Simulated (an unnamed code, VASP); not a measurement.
One calculation of CsH, two programs

The input INCAR:

```
SYSTEM = CsH
PREC = Accurate
ENCUT = 520
EDIFF = 1E-6
ISMEAR = -1
SIGMA = 0.03
LREAL = .False.
LASPH = .True.
NELM = 60
ALGO = Fast
ISIF = 2
LWAVE = .False.
LCHARG = .True.
GGA = PE
LELF = .True.
LVHAR = .True.
NBANDS = 12
```

KPOINTS

```
Automatic mesh
0
Gamma
  8 8 8
  0 0 0
```

POSCAR

```
CsH
1.0
    0.0000000000      3.1880000000      3.1880000000
    3.1880000000      0.0000000000      3.1880000000
    3.1880000000      3.1880000000      0.0000000000
Cs H
1 1
Direct
    0.0000000000      0.0000000000      0.0000000000
    0.5000000000      0.5000000000      0.5000000000
```

Input for the unnamed code:

```yaml
crystal:
  lattice:
    - [0.0, 3.188, 3.188]
    - [3.188, 0.0, 3.188]
    - [3.188, 3.188, 0.0]
  atoms:
    - { symbol: Cs, position: [0.0, 0.0, 0.0] }
    - { symbol: H, position: [0.5, 0.5, 0.5] }
kpoints:
  mp_grid: { grid: [8, 8, 8] }
scf:
  occupations: { method: fermi_dirac, width: 0.03 }
hamiltonian:
  xc: pbe
  pseudopotentials:
    kind: all_electron
    lapw: { basis_error: 0.0005 }
    dirac_shells: { Cs: ["3p", "3d"] }
output:
  forces: true
  stress: true
  eigenvalues: true
```

Alike in both runs: task single point; functional PBE; k mesh 8 × 8 × 8; occupations fermi-dirac, width 0.03 eV; no spin polarisation.

|  | VASP | unnamed code |
| --- | --- | --- |
| version | VASP 6.6.1 | unnamed code |
| potentials or method | VASP PAW PBE potentials, release 64 (Cs_sv, H) | all-electron LAPW, scalar-relativistic |
| plane-wave cutoff (eV) | 520 | see its input |

|  | VASP | unnamed code | unnamed code less VASP |
| --- | --- | --- | --- |
| gap on the k mesh at the Fermi level (eV) | 2.31 | 2.33 | +0.016 |
| pressure (GPa) | 0.3 | 0.3 | -0.02 |

The unnamed code ran all-electron here, so the differences hold the error of VASP's frozen core and of both bases.

Caveats: spin-orbit coupling is left out, which moves the levels of the heavy elements. A k mesh can miss the band edges. Expect the measured gap to be larger: semilocal functionals such as PBE lack the derivative discontinuity.

How long it took:

- unnamed code: 1.6 s of wall time on 1 thread (processor not recorded), started by `dft run input.yaml --threads 1 --pin off --max-ram 2048MiB --backend cpu --events-out ev --progress --plain --runs-dir out`.

Each time is that of a single run on a host shared with other jobs, which can slow it. A run may also have computed things that aren't shown. The unnamed code was a development build.
